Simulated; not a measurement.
TiO: course of a relaxation

All numbers below come from an electronic-structure code, DFT PBE+U, scalar-relativistic, plane waves, PAW. Settings: 420 eV cutoff, 12×12×12 k-mesh, Gaussian smearing of 0.10 eV, no spin polarisation, U_eff Ti 4.0 eV on d shells.

What was changed: biaxial strain in the a-b plane, c and atoms relaxed: +3.0 %.

Command:

```bash
dft run input.yaml --threads 1 --pin off --max-ram 2560MiB --backend cpu --events-out ev --progress --plain --runs-dir out
```

Input:

```yaml
crystal:
  lattice:
    - [5.2164391678, 0.0, 0.0]
    - [-2.6082195839, 4.5175688366, 0.0]
    - [0.0, 0.0, 2.8580739203]
  atoms:
    - { symbol: Ti, position: [0.6666666667, 0.3333333333, 0.5] }
    - { symbol: Ti, position: [0.3333333333, 0.6666666667, 0.5] }
    - { symbol: Ti, position: [0.0, 0.0, 0.0] }
    - { symbol: O, position: [0.612254181, 0.612254181, 0.0] }
    - { symbol: O, position: [0.387745819, 0.0, 0.0] }
    - { symbol: O, position: [0.0, 0.387745819, 0.0] }
basis:
  ecutwfc: 420
kpoints:
  mp_grid: { grid: [12, 12, 12] }
hamiltonian:
  xc: pbe
  hubbard: { sites: [{ species: Ti, l: d, u_eff: 4.0 }] }
scf:
  occupations: { method: gaussian, width: 0.1 }
output:
  forces: true
  stress: true
  eigenvalues: true
relax:
  adjacent_minimum: "off"
  f_tol: 0.008
  max_steps: 40
  cell: { stress_tol: 0.015, fix: [a, b, gamma] }
```

F is the free energy. Steps run on the plane waves of an earlier cell, but the last one, and at times one on the way, on a freshly chosen basis, so a repeated geometry can differ a little in energy. The held parts of the cell keep their stress, so P needn't end at zero.

Steps:

```tsv
step	F − F(1) (eV)	largest force component (eV/Å)	V (Å³/atom)	P (GPa)
1	0.0000	0.075	11.225	-6.98
2	-0.0006	0.042	11.221	-6.85
3	-0.0006	0.002	11.233	-6.94
4	-0.0007	0.000	11.229	-6.89
5	-0.0008	0.000	11.229	-6.88
```

Relaxed structure:

```xyz
6
Lattice="5.2164 0.0000 0.0000 -2.6082 4.5176 0.0000 0.0000 0.0000 2.8590" Properties=species:S:1:pos:R:3 pbc="T T T"
Ti    2.6082    1.5059    1.4295
Ti    0.0000    3.0117    1.4295
Ti    0.0000    0.0000    0.0000
O     1.6004    2.7720    0.0000
O     2.0156    0.0000    0.0000
O    -1.0078    1.7456    0.0000
```

It takes space group P-62m (No. 189, hexagonal). The conventional cell has a = 5.216 Å, b = 5.216 Å, c = 2.859 Å, α = 90.00°, β = 90.00°, γ = 120.00°. Around Ti (site symmetry -6) lie 6 O at 2.16 Å. Ti (site symmetry -62m) is surrounded by 3 O at 2.02 Å. O (site symmetry m2m) is surrounded by 5 Ti at 2.02 to 2.16 Å.

The run converged. Time: 2.6 min on 1 thread of Arm Neoverse V2 (shared host), peak memory 0.67 GiB.